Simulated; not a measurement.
## LaPd₃: levels along high-symmetry lines

```
La Pd
1.0
     4.22800    0.00000    0.00000
     0.00000    4.22800    0.00000
     0.00000    0.00000    4.22800
La Pd
1 3
Direct
  0.00000 0.00000 0.00000
  0.00000 0.50000 0.50000
  0.50000 0.00000 0.50000
  0.50000 0.50000 0.00000
```

Atom numbers follow the list: La1, Pd2, Pd3, Pd4.

The cell is COD entry 1523422, as deposited and not checked against the literature; nothing was relaxed.

Spin polarisation is left out, and whether a magnetic state lies lower isn't shown here.

Spin–orbit coupling is left out, though it moves levels of the heavy atoms by tenths of an eV or more.

The calculation used an electronic-structure code, DFT, PBE, all-electron LAPW, scalar-relativistic.

Numerical set-up: a Γ-centred 9×9×9 k mesh, Fermi–Dirac smearing of 0.03 eV, basis error target 1 meV/atom, no spin polarisation.

Points in fractions of the reciprocal vectors of this cell: Γ (0, 0, 0), X (0, 0.5, 0), M (0.5, 0.5, 0), R (0.5, 0.5, 0.5). The path joins them by straight lines in the order Γ–X–M–Γ–R–X–R–M; legs that retrace an earlier one aren't tabulated. Energies are in eV from the Fermi level.

**Question.** Is there a gap?

**Answer.** none: with an odd electron count and no spin polarisation the bands can't all be full, a metal in this set-up (spin order or a larger cell could open a gap).

**Question.** List the levels between -5 and 3 eV at the symmetry points.

**Answer.** 
Γ: -4.63 (×2), -4.08 (×3), -3.86, -2.31 (×3), -1.17 (×2), -0.78, -0.34 (×3), 2.64 (×3), 2.94 (×3)
X: -3.67, -3.55, -3.47, -3.31 (×2), -3.06, -2.56 (×4), -1.83, -1.76 (×2), -1.39, -1.20, -1.09, -0.34, 2.04 (×2), 2.59
M: -3.24 (×2), -3.08, -2.79, -2.69, -2.59 (×2), -2.43, -2.26, -2.20 (×2), -2.10, -1.90, -1.74 (×2), -1.41, -0.57, 2.02 (×2), 2.95 (×2)
R: -4.40 (×3), -3.57, -2.73 (×3), -2.16 (×3), -2.07 (×2), -0.63 (×3), 0.40, 2.22 (×3), 2.60 (×3)

Time and hardware: the run behind this (4 atoms in its input) took 35 s on one thread (processor not recorded). The command was `dft run input.yaml --threads 1 --pin off --max-ram 3072MiB --backend cpu --events-out ev --progress --plain --runs-dir out`. The program was a development build.
